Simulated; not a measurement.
LuTl, space group P4/mmm, Fermi-surface readings

Program: the program's Python interface.

Contents of `lutl.vasp`:
```text
LuTl
1.0
   3.59487201    0.00000000    0.00000000
   0.00000000    3.59487201    0.00000000
   0.00000000    0.00000000    3.94150676
Lu Tl
1 1
Direct
   0.00000000    0.00000000    0.00000000
   0.50000000    0.50000000    0.50000000
```

Notebook, run cell by cell (the value of a cell's last expression is shown):

**Cell 1**
```python
from dataclasses import dataclass

import dft as az
from ase.io import read
```

**Cell 2**
```python
@dataclass
class RunConfig:
    functional: str = "lda"
    k_density: float = 3.8
    filling: str = "Marzari-Vanderbilt"


cfg = RunConfig()
```

**Cell 3**
```python
atoms = read("lutl.vasp", format="vasp")
crystal = az.Crystal.from_ase(atoms)
```

**Cell 4**
```python
crystal.resolved().sites[-1]
```
Output:
```text
Site(symbol='Tl', position=(0.5, 0.5, 0.5), moment=None, axis=None, held=None, saved=None)
```

**Cell 5**
```python
base = crystal.calculation()
base = base.functional(cfg.functional)
base = base.basis(21 * az.Ha)
base = base.kpoints(density=cfg.k_density)
base = base.occupations(cfg.filling)
base = base.eigenstates(nscf_kmesh=(8, 8, 8), level_slopes=True)
surface = base.run().fermi_surface().to_plain()
for way, reading in surface.items():
    if reading:
        rho_lambda = [f"{v:.3e}" for v in reading["resistivity_times_mean_free_path_ohm_m2"]]
        print(f"{way:24s} area {reading['spin_summed_area_per_ang2']:8.3f} 1/A^2  rho*lambda (ohm m^2) {rho_lambda}")
```
Output:
```text
by_tetrahedra            area   22.002 1/A^2  rho*lambda (ohm m^2) ['1.566e-15', '1.566e-15', '1.134e-15']
by_slopes                area   25.116 1/A^2  rho*lambda (ohm m^2) ['1.363e-15', '1.363e-15', '1.002e-15']
on_every_second_point    area   13.561 1/A^2  rho*lambda (ohm m^2) ['2.456e-15', '2.456e-15', '1.936e-15']
```

The mesh is modest for a metal, so energies can be off by several to tens of meV an atom and pressures by half a GPa or more; differences at equal mesh fare better. Spin-orbit coupling, which matters for elements this heavy, is left out. The structure comes from a database of computed cells and needn't be a stable or known phase. The three readings differ by the mesh error. Run time: 4.6 s on 1 thread of AMD EPYC 9R45 96-Core Processor (Zen 5) (shared host), peak memory 0.5 GiB.

(Lines on the test bed's own set-up are left out of the output.)
